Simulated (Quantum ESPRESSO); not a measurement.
A run of Quantum ESPRESSO 7.5:

The input pw.in:

```
&CONTROL
  calculation = 'scf'
  prefix = 'pwscf'
  outdir = './tmp'
  pseudo_dir = './pseudo'
  tprnfor = .true.
  tstress = .true.
  disk_io = 'low'
/
&SYSTEM
  ibrav = 0
  celldm(1) = 8
  nat = 2
  ntyp = 2
  ecutwfc = 82
  nbnd = 27
  occupations = 'smearing'
  smearing = 'fd'
  degauss = 0.00367493
/
&ELECTRONS
  conv_thr = 4d-10
  electron_maxstep = 120
  mixing_beta = 0.5
/
ATOMIC_SPECIES
Au   196.9666 Au.upf
Ag   107.8682 Ag.upf
CELL_PARAMETERS alat
  0.3443052339246   0.1987847194808   1.1174520039864
 -0.3443052339246   0.1987847194808   1.1174520039864
  0.0000000000000  -0.3975694389853   1.1174520039864
ATOMIC_POSITIONS crystal
Au     0.5000000000    0.5000000000    0.5000000000
Ag     0.0000000000    0.0000000000    0.0000000000
K_POINTS automatic
11 11 11 0 0 0
```

File bands.in:

```
&CONTROL
  calculation = 'bands'
  prefix = 'pwscf'
  outdir = './tmp'
  pseudo_dir = './pseudo'
  disk_io = 'low'
  verbosity = 'high'
/
&SYSTEM
  ibrav = 0
  celldm(1) = 8
  nat = 2
  ntyp = 2
  ecutwfc = 82
  nbnd = 27
  occupations = 'smearing'
  smearing = 'fd'
  degauss = 0.00367493
/
&ELECTRONS
  conv_thr = 1d-08
  electron_maxstep = 120
  mixing_beta = 0.5
  diago_full_acc = .true.
  startingwfc = 'random'
/
ATOMIC_SPECIES
Au   196.9666 Au.upf
Ag   107.8682 Ag.upf
CELL_PARAMETERS alat
  0.3443052339246   0.1987847194808   1.1174520039864
 -0.3443052339246   0.1987847194808   1.1174520039864
  0.0000000000000  -0.3975694389853   1.1174520039864
ATOMIC_POSITIONS crystal
Au     0.5000000000    0.5000000000    0.5000000000
Ag     0.0000000000    0.0000000000    0.0000000000
K_POINTS crystal
60
 0.0000000000  0.0000000000  0.0000000000 1
 0.0625000000  0.0000000000  0.0000000000 1
 0.1250000000  0.0000000000  0.0000000000 1
 0.1875000000  0.0000000000  0.0000000000 1
 0.2500000000  0.0000000000  0.0000000000 1
 0.3125000000  0.0000000000  0.0000000000 1
 0.3750000000  0.0000000000  0.0000000000 1
 0.4375000000  0.0000000000  0.0000000000 1
 0.5000000000  0.0000000000  0.0000000000 1
 0.5000000000  0.0375526971 -0.0375526971 1
 0.5000000000  0.0751053943 -0.0751053943 1
 0.5000000000  0.1126580914 -0.1126580914 1
 0.5000000000  0.1502107886 -0.1502107886 1
 0.5000000000  0.1877634857 -0.1877634857 1
 0.8122365143  0.5000000000  0.1877634857 1
 0.7775435682  0.5000000000  0.2224564318 1
 0.7428506222  0.5000000000  0.2571493778 1
 0.7081576762  0.5000000000  0.2918423238 1
 0.6734647302  0.5000000000  0.3265352698 1
 0.6387717841  0.5000000000  0.3612282159 1
 0.6040788381  0.5000000000  0.3959211619 1
 0.5693858921  0.5000000000  0.4306141079 1
 0.5346929460  0.5000000000  0.4653070540 1
 0.5000000000  0.5000000000  0.5000000000 1
 0.3750000000  0.3750000000  0.3750000000 1
 0.2500000000  0.2500000000  0.2500000000 1
 0.1250000000  0.1250000000  0.1250000000 1
 0.0000000000  0.0000000000  0.0000000000 1
 0.0312619766  0.0000000000 -0.0312619766 1
 0.0625239532  0.0000000000 -0.0625239532 1
 0.0937859299  0.0000000000 -0.0937859299 1
 0.1250479065  0.0000000000 -0.1250479065 1
 0.1563098831  0.0000000000 -0.1563098831 1
 0.1875718597  0.0000000000 -0.1875718597 1
 0.2188338364  0.0000000000 -0.2188338364 1
 0.2500958130  0.0000000000 -0.2500958130 1
 0.2813577896  0.0000000000 -0.2813577896 1
 0.3126197662  0.0000000000 -0.3126197662 1
 0.3438817429  0.0000000000 -0.3438817429 1
 0.6561182571  0.3438817429  0.0000000000 1
 0.6248946057  0.3751053943  0.0000000000 1
 0.5936709543  0.4063290457  0.0000000000 1
 0.5624473029  0.4375526971  0.0000000000 1
 0.5312236514  0.4687763486  0.0000000000 1
 0.5000000000  0.5000000000  0.0000000000 1
 0.6561182571  0.6561182571  0.1877634857 1
 0.6405064314  0.6405064314  0.2189871372 1
 0.6248946057  0.6248946057  0.2502107886 1
 0.6092827800  0.6092827800  0.2814344400 1
 0.5936709543  0.5936709543  0.3126580914 1
 0.5780591286  0.5780591286  0.3438817429 1
 0.5624473029  0.5624473029  0.3751053943 1
 0.5468354771  0.5468354771  0.4063290457 1
 0.5312236514  0.5312236514  0.4375526971 1
 0.5156118257  0.5156118257  0.4687763486 1
 0.5000000000  0.5000000000  0.5000000000 1
 0.5000000000  0.0000000000  0.0000000000 1
 0.6040788381  0.1146272476  0.1146272476 1
 0.7081576762  0.2292544952  0.2292544952 1
 0.8122365143  0.3438817429  0.3438817429 1
```

Potentials or basis: PseudoDojo 0.4.1 SR PBEsol standard.

Run with:

```console
$ OMP_NUM_THREADS=1 mpirun -n 2 pw.x -nk 2 -in pw.in > pw.out
$ OMP_NUM_THREADS=1 mpirun -n 2 pw.x -nk 2 -in bands.in > bands.out
```

Hardware: 2 MPI ranks on Arm Neoverse V2 (shared host).

Task: Estimate the wall time of this run.

Result: It took 5 min on 2 MPI ranks on Arm Neoverse V2 (shared host), peak memory 0.36 GiB a rank. Counts: scf iterations 10, k pools 2, bands 27, k points 146, g dense 23529.
